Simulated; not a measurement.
# AlIr (Pm-3m) in the unnamed code: convergence with scf exx energy threshold

Aim: find how far scf exx energy threshold must go before the results for AlIr settle, at HSE06. This setting moves, with any that are tied to it; all else stays.

All numbers are computed with the unnamed code; they aren't measurements. Logs are shortened: lines on timing, memory, paths and dates and some standing lists are left out, and cuts for length are marked.

**1. The structure**

Symmetry: Pm-3m, No. 221, cubic system. Conventional cell: a = 2.995 Å, b = 2.995 Å, c = 2.995 Å, α = 90.00°, β = 90.00°, γ = 90.00°. Ir (site symmetry m-3m) is surrounded by 8 Al at 2.59 Å. Al (site symmetry m-3m) has 8 Ir at 2.59 Å as nearest neighbours.

The cell comes from a database or a generator and needn't be the stable form of this composition.

**2. With scf exx energy threshold 0.01**

input.yaml reads:

```yaml
crystal:
  lattice:
    - [2.99455485, 0.0, 0.0]
    - [0.0, 2.99455485, 0.0]
    - [0.0, 0.0, 2.99455485]
  atoms:
    - { symbol: Ir, position: [0.5, 0.5, 0.5] }
    - { symbol: Al, position: [0.0, 0.0, 0.0] }
hamiltonian:
  xc: hse06
  pseudopotentials: { kind: paw, source: jth }
kpoints:
  mp_grid: { grid: [5, 5, 5] }
scf:
  occupations: { method: fermi_dirac, width: 0.05 }
  exx: { energy_threshold: 0.01 }
output:
  forces: true
  stress: true
  eigenvalues: true
```

Potentials or basis: JTH PAW.

The run is started by

```console
$ dft run input.yaml --threads 2 --pin off --max-ram 5632MiB --backend cpu --events-out ev --progress --plain --runs-dir out
```

Run time: 8.4 s. Hardware: 2 threads of Arm Neoverse V2, shared host; peak memory 0.74 GiB.

What came out:

```yaml
Free_energy: -11701.4158 eV
Pressure: -3.2 GPa
Band_gap_on_the_k_mesh: 1.54 eV, indirect (least direct gap 2.93 eV)
```

**3. With scf exx energy threshold 0.001**

Edit input.yaml of step 2 so:

```diff
@@ -15,3 +15,3 @@
   occupations: { method: fermi_dirac, width: 0.05 }
-  exx: { energy_threshold: 0.01 }
+  exx: { energy_threshold: 0.001 }
 output:
```

Potentials or basis: JTH PAW.

The run is started by

```console
$ dft run input.yaml --threads 2 --pin off --max-ram 5632MiB --backend cpu --events-out ev --progress --plain --runs-dir out
```

Run time: 8.4 s. Hardware: 2 threads of Arm Neoverse V2, shared host; peak memory 0.74 GiB.

Results:

```yaml
Free_energy: -11701.4158 eV
Pressure: -3.2 GPa
Band_gap_on_the_k_mesh: 1.54 eV, indirect (least direct gap 2.93 eV)
```

**4. With scf exx energy threshold 0.0001**

Edit input.yaml of step 3 so:

```diff
@@ -15,3 +15,3 @@
   occupations: { method: fermi_dirac, width: 0.05 }
-  exx: { energy_threshold: 0.001 }
+  exx: { energy_threshold: 0.0001 }
 output:
```

The run is started by

```console
$ dft run input.yaml --threads 2 --pin off --max-ram 5632MiB --backend cpu --events-out ev --progress --plain --runs-dir out
```

It took 8.4 s on 2 threads of Arm Neoverse V2, shared host; peak memory 0.74 GiB.

What came out:

```yaml
Free_energy: -11701.4158 eV
Pressure: -3.2 GPa
Band_gap_on_the_k_mesh: 1.54 eV, indirect (least direct gap 2.93 eV)
```

**5. With scf exx energy threshold 1e-05**

Edit input.yaml of step 4 so:

```diff
@@ -15,3 +15,3 @@
   occupations: { method: fermi_dirac, width: 0.05 }
-  exx: { energy_threshold: 0.0001 }
+  exx: { energy_threshold: 1.0e-05 }
 output:
```

The run is started by

```console
$ dft run input.yaml --threads 2 --pin off --max-ram 5632MiB --backend cpu --events-out ev --progress --plain --runs-dir out
```

It took 8.5 s on 2 threads of Arm Neoverse V2, shared host; peak memory 0.74 GiB.

It converged, with:

| Item | Value |
| --- | --- |
| Free energy | -11701.4158 eV |
| Pressure | -3.2 GPa |
| Band gap on the k mesh | 1.54 eV, indirect (least direct gap 2.93 eV) |

**6. With scf exx energy threshold 1e-06**

Edit input.yaml of step 5 so:

```diff
@@ -15,3 +15,3 @@
   occupations: { method: fermi_dirac, width: 0.05 }
-  exx: { energy_threshold: 1.0e-05 }
+  exx: { energy_threshold: 1.0e-06 }
 output:
```

Potentials or basis: JTH PAW.

The run is started by

```console
$ dft run input.yaml --threads 2 --pin off --max-ram 5632MiB --backend cpu --events-out ev --progress --plain --runs-dir out
```

Wall time 8.4 s (2 threads of Arm Neoverse V2, shared host); peak memory 0.74 GiB.

Results (log left out):

```
Free energy            : -11701.4158 eV
Pressure               : -3.2 GPa
Band gap on the k mesh : 1.54 eV, indirect (least direct gap 2.93 eV)
```

**7. With scf exx energy threshold 1e-07**

Edit input.yaml of step 6 so:

```diff
@@ -15,3 +15,3 @@
   occupations: { method: fermi_dirac, width: 0.05 }
-  exx: { energy_threshold: 1.0e-06 }
+  exx: { energy_threshold: 1.0e-07 }
 output:
```

Potentials or basis: JTH PAW.

The run is started by

```console
$ dft run input.yaml --threads 2 --pin off --max-ram 5632MiB --backend cpu --events-out ev --progress --plain --runs-dir out
```

Log:

```text
Warning: the checks of this Ir dataset prove no rule for summing its radial tables, as where they were carried onto another mesh than they were made on, and Gregory's rule is taken, under which a leading mesh point left out moves its sums only by what lay on the interval it spanned. That does not make them correct, and they differ from Quantum ESPRESSO's on this file; a re-export a fraction of a mesh step off can move them. hamiltonian.pseudopotentials.radial_quadrature: simpson_from_first_knot sums it by `pw.x`'s rule; on a PAW file no value gives `pw.x`'s numbers. What more to know: hamiltonian.pseudopotentials.radial_quadrature, in the input reference
Warning: the checks of this Al dataset prove no rule for summing its radial tables, as where they were carried onto another mesh than they were made on, and Gregory's rule is taken, under which a leading mesh point left out moves its sums only by what lay on the interval it spanned. That does not make them correct, and they differ from Quantum ESPRESSO's on this file; a re-export a fraction of a mesh step off can move them. hamiltonian.pseudopotentials.radial_quadrature: simpson_from_first_knot sums it by `pw.x`'s rule; on a PAW file no value gives `pw.x`'s numbers. What more to know: hamiltonian.pseudopotentials.radial_quadrature, in the input reference
Warning: output.stress: scf.convergence.dr2_threshold = 1e-7 eV (the SCF's general default) is looser than the 2e-10 eV advised for a printed stress (1e-10 eV for each atom of the cell: 2). What an SCF threshold leaves in a stress goes as its square root, and in the free energy as the threshold itself, and one threshold admits the most on a small cell: of the crystals measured, under no hybrid functional and no lock of the moments, on runs that ended without the residual-converged pass, on stresses that held no estimate of that error, the worst erred by over 100 MPa in a component at 1e-7 eV an atom and by under 5 at 1e-10. Set scf.convergence.dr2_threshold to 2e-10 eV or tighter. The threshold is an SCF's pass mark: one that does not reach it within its budget of iterations ends unconverged, or closes short of it on a stop that the run arms, and scf.convergence.dr2_threshold's page says what that costs each kind of run
Warning: output.stress: scf.exx.energy_threshold = 1e-7 eV is looser than the 2e-8 eV advised for a stress under a hybrid functional (1e-8 eV for each atom of the cell: 2). Every SCF of the exchange loop can meet its threshold on dr2 while the loop round them stops early: no threshold on dr2 bounds what that leaves in the stress. Set scf.exx.energy_threshold to 2e-8 eV or tighter. The threshold is the loop's pass mark: a loop that does not reach it within its budget of cycles ends unconverged, and scf.exx.energy_threshold's page has the law
Warning: RAYON_NUM_THREADS=2 ignored (pool sized by the plan → 2); use --threads N
Engine: dft, aarch64-unknown-linux-gnu
Pseudopotentials: kind: paw
Pseudopotential: Ir, paw, valence charge 15, recommended cutoff 720 eV (normal), Ir.paw
Pseudopotential: Al, paw, valence charge 3, recommended cutoff 570 eV (normal), Al.paw
Functional definition: HSE06
  parameter a = 0.25
  parameter omega = 0.11/bohr
  exchange = pbe_x - a*pbe_x_sr(omega) + a*exact_x_sr(omega)
  correlation = pbe_c
Crystal: 2 atoms, lattice volume = 26.853 Å³
Basis set: ecut = 720 eV, 1189 PW (Γ), exchange–correlation on 54×54×54 points (8 copies of the dense FFT grid, shifted against one another)
Bands: 13, of which v1, the nominal top of the filled ones, is band 9 counted from 1 (8 counted from 0)
Symmetry: 48 space group operations
Space group: Pm-3m (ITA 221), of the structure as read, at distance tolerance 3.0e-5 Å
k-points: 10 of 125
Non-local potential: Ir, projectors of the file, l = 0: 2, l = 1: 2, l = 2: 2
Non-local potential: Al, projectors of the file, l = 0: 2, l = 1: 2
PAW form: soft (Blöchl's): semilocal exchange-correlation on the pseudo side does not see the compensation charge
PAW frozen core: Ir, regenerated for the run's functional, and the local potential with it (the file was generated under x = pbe(κ = 0.804, μ = 0.2195149727645171), c = pbe(β = 0.06672455060314922))
PAW frozen core: Al, regenerated for the run's functional, and the local potential with it (the file was generated under x = pbe(κ = 0.804, μ = 0.2195149727645171), c = pbe(β = 0.06672455060314922))
PAW one-centre angular grid: Ir, 590 points (default); XC on 64 Gauss nodes
PAW one-centre angular grid: Al, 110 points (default); XC on 64 Gauss nodes
Initial density: superposition of atomic densities (chi_scale 0.1, normalization cell, long waves kept (reshape's long-wave potential 0.00 eV rms))
Initial wavefunctions: pseudopotential atomic-orbital guess
Functional: x = pbe(κ = 0.804, μ = 0.2195149727645171), c = pbe(β = 0.06672455060314922), warm-up for x = pbe(κ = 0.804, μ = 0.2195149727645171) + 0.25 (exact − pbe) at short range (hse, ω = 0.20786987370883472 Å⁻¹), c = pbe(β = 0.06672455060314922); HSE06 as pw.x's `hse` composes it (authors' and Libxc's form: `xc: wpbeh`)
SCF iter   1: F=—  HF=-11699.595795 eV  |F-HF|=—  |Δ(HF+E_count)|=         —  Δρ=1.07e-1  dr2=3.59e0  ethr=1.00e-1  ⟨swp⟩=4.4  Hψ=500  notcnv=0
preconditioner: auto → none  [insulator: Δε(μ)=1.592 eV  Ē_g=9.502 eV  σ=0.050 eV  W_gap=1.00  n_scr=6 (ndim 8)  ℏωp=24.8 eV  f_vac=0.003  D(μ)=0.00/eV (n_scr^D=0)]
iter 2 solved again at ethr=1.09e-3 eV; its pass at ethr=1.99e-2 eV (dr2=1.97e-1 eV) is discarded
SCF iter   2: F=—  HF=-11698.777491 eV  |F-HF|=—  |Δ(HF+E_count)|=   8.18e-1  Δρ=2.79e-2  dr2=1.96e-1  ethr=1.09e-3  ⟨swp⟩=3.0  Hψ=548  notcnv=0  defer=1
SCF iter   3: F=—  HF=-11698.734561 eV  |F-HF|=—  |Δ(HF+E_count)|=   4.29e-2  Δρ=4.40e-3  dr2=2.54e-3  ethr=1.09e-3  ⟨swp⟩=2.8  Hψ=274  notcnv=0  defer=1
[... 13 lines left out ...]
SCF iter   5: F=-11701.415919 eV  HF=-11701.415920 eV  |F-HF|=9.89e-7  |Δ(HF+E_count)|=   1.58e-4  Δρ=1.62e-4  dr2=2.39e-6  ethr=6.39e-9  ⟨swp⟩=4.7  Hψ=497  notcnv=0  defer=1
SCF 2 stopped early in 5 iterations: F = -11701.415919 eV  dr2 = 2.39e-6
hybrid outer 1: dexx = +6.236e-3 eV, tail = 3.39e-5 eV
Exchange kernel: α = 0.2500, screened, ω = 0.2079 Å⁻¹, Wigner–Seitz truncation, v(0) = 1027.5093 eV·Å³, q-mesh 5×5×5, nearest image of the exchange supercell L = 14.97 Å, pair-density grid 15×15×15, without the augmentation charges, whose exchange is taken in its separable form by FFT convolution over the k-point mesh (sized by the pseudopotential files, 25×25×25 at the most), smooth part of the exact exchange by density-matrix convolution
Frozen-core exchange: fock
SCF iter   1: F=—  HF=-11701.415772 eV  |F-HF|=—  |Δ(HF+E_count)|=         —  Δρ=2.49e-5  dr2=1.46e-7  ethr=9.41e-7  ⟨swp⟩=5.6  Hψ=304  notcnv=0
preconditioner: auto → none  [insulator: Δε(μ)=1.544 eV  Ē_g=11.058 eV  σ=0.050 eV  W_gap=1.00  n_scr=6 (ndim 8)  ℏωp=24.8 eV  f_vac=0.004  D(μ)=0.00/eV (n_scr^D=0)]
SCF iter   2: F=—  HF=-11701.415773 eV  |F-HF|=—  |Δ(HF+E_count)|=   6.84e-7  Δρ=1.47e-5  dr2=3.05e-8  ethr=3.75e-10  ⟨swp⟩=4.9  Hψ=455  notcnv=0  defer=3
SCF iter   3: F=—  HF=-11701.415773 eV  |F-HF|=—  |Δ(HF+E_count)|=   2.48e-9  Δρ=6.00e-6  dr2=5.58e-9  ethr=1.23e-10  ⟨swp⟩=2.3  Hψ=234  notcnv=0  defer=3
SCF iter   4: F=-11701.415773 eV  HF=-11701.415773 eV  |F-HF|=1.20e-10  |Δ(HF+E_count)|=   1.64e-8  Δρ=1.33e-6  dr2=3.02e-10  ethr=1.94e-11  ⟨swp⟩=4.3  Hψ=344  notcnv=0  defer=4
SCF 3 converged in 4 iterations: F = -11701.415773 eV  dr2 = 3.02e-10
  Residual-converged pass: ⟨swp⟩=3.8  Hψ=330  notcnv=0  max |occ|·‖R‖ = 7.5e-7 eV (tolerance 7.7e-7 eV)  dr2=3.04e-10  dr2_onsite=6.37e-11  max |Δocc| = 7.1e-16
hybrid outer 2: dexx = +3.728e-7 eV, tail = 7.42e-9 eV, Δε = 1.62e-3 eV (about 3.21e-5 eV left of the loop's levels)
hybrid SCF converged: 2 outer / 9 inner (+4 warm-up), last move |dexx| = 3.73e-7 eV, tail = 7.42e-9 eV
Stability not checked: this state was not tested for a lower state beside it, because the functional holds exact exchange (a hybrid, or Hartree-Fock), whose exchange loop this test does not read (fock_operator; see scf.lower_state_search)
Free energy (F): -11701.415773 eV
Frozen-core exchange: fock
Harris-Foulkes:  -11701.415773 eV  (|F-HF|=1.20e-10)
Internal energy: -11701.415773 eV  (E = F + TS)
E sigma→0 (E₀):  -11701.415773 eV
Entropy (-TS):   -0.000000 eV (-0.000 meV/atom)
Fermi energy:    18.218407 eV
--- Per-component energies (eV) ---
  E_band       = -50.202177
  E_kinetic    = 290.942609
  E_local      = -1158.556696  (includes V_loc(G=0)·N_el)
  E_nonlocal   = 449.988865
  E_hartree    = 394.560320
  E_xc         = -105.621681
  E_vxc        = -123.282592  (∫ρ·V_xc dr)
  E_exx        = -46.146274  (= α·E_x^exact, valence–valence)
  E_paw        = -9755.655348  (= ΣΔE_a)
  E_vpaw       = -206.122002  (= ΣTr[D̂ρ^β])
  E_aug_tail   = 0.000044  (compensation charges beyond the density's cutoff)
  E_ewald      = -1769.813240
  E_core_change = -1.114373  (= ΣΔE_core)
  E_smearing   = -0.000000  (= −TS)
  E_closure    = 0.000000  (closes the sum)
  Σ components = -11701.415773   (vs F -11701.415773, Δ=0.00e0)
--- Forces (eV/Å), atoms counted from 1 ---
  atom   1  Ir     0.00000000    -0.00000000     0.00000000
  atom   2  Al    -0.00000000     0.00000000    -0.00000000
  max |Σ_I F_I| component: 1.20e-29 eV/Å
--- Stress (GPa, compression-positive) ---
       -3.230711       0.000000       0.000000
        0.000000      -3.230711       0.000000
        0.000000       0.000000      -3.230711
  P = ⅓ Tr σ = -3.2307 GPa (-32.307 kbar)
--- Band table (eV; the first three rows and the last of 10) ---
  k-point 0: bands = ["-34.1615", "-34.1615", "-34.1615", "4.7947", "11.8131", "11.8131", "15.9776", "15.9776", "15.9776", "23.3123", "23.3123", "23.3123", "27.7145"]
  k-point 1: bands = ["-34.2302", "-34.1574", "-34.1574", "5.6737", "12.0522", "12.0790", "15.0952", "15.0952", "16.0742", "20.7053", "24.8199", "24.8199", "27.5410"]
  k-point 2: bands = ["-34.3403", "-34.1505", "-34.1505", "7.9192", "11.1284", "12.5671", "14.0332", "14.0332", "16.2364", "19.1677", "25.3243", "27.6254", "27.6254"]
  k-point 9: bands = ["-34.3172", "-34.3172", "-34.3170", "10.3419", "11.0139", "11.0139", "16.8077", "16.8077", "17.4573", "21.1613", "21.9580", "21.9580", "26.4102"]
```

Wall time 8.5 s (2 threads of Arm Neoverse V2, shared host); peak memory 0.74 GiB.

What came out:

```yaml
Free_energy: -11701.4158 eV
Pressure: -3.2 GPa
Band_gap_on_the_k_mesh: 1.54 eV, indirect (least direct gap 2.93 eV)
```

**8. The series at a glance**

| scf exx energy threshold | energy less the tightest run, at zero smearing (meV/atom) | SCF cycles | CPU time (s) | peak memory (GiB) |
| --- | --- | --- | --- | --- |
| 0.01 | 0.00 | 11 | 16 | 0.74 |
| 0.001 | 0.00 | 11 | 16 | 0.74 |
| 0.0001 | 0.00 | 11 | 16 | 0.74 |
| 1e-05 | 0.00 | 11 | 16 | 0.74 |
| 1e-06 | 0.00 | 12 | 16 | 0.74 |
| 1e-07 | 0.00 | 13 | 16 | 0.74 |

Against the tightest run, the energy stays within 1 meV/atom from 0.01 on. The tightest run that finished is the yardstick and may itself not be fully converged.

Caveats: odd divisions of the mesh miss points on the zone boundary, where band edges often lie, so the gap on the mesh can be too wide; spin-orbit coupling is left out, which moves the levels of the heavy elements; the thresholds are loose for stress.
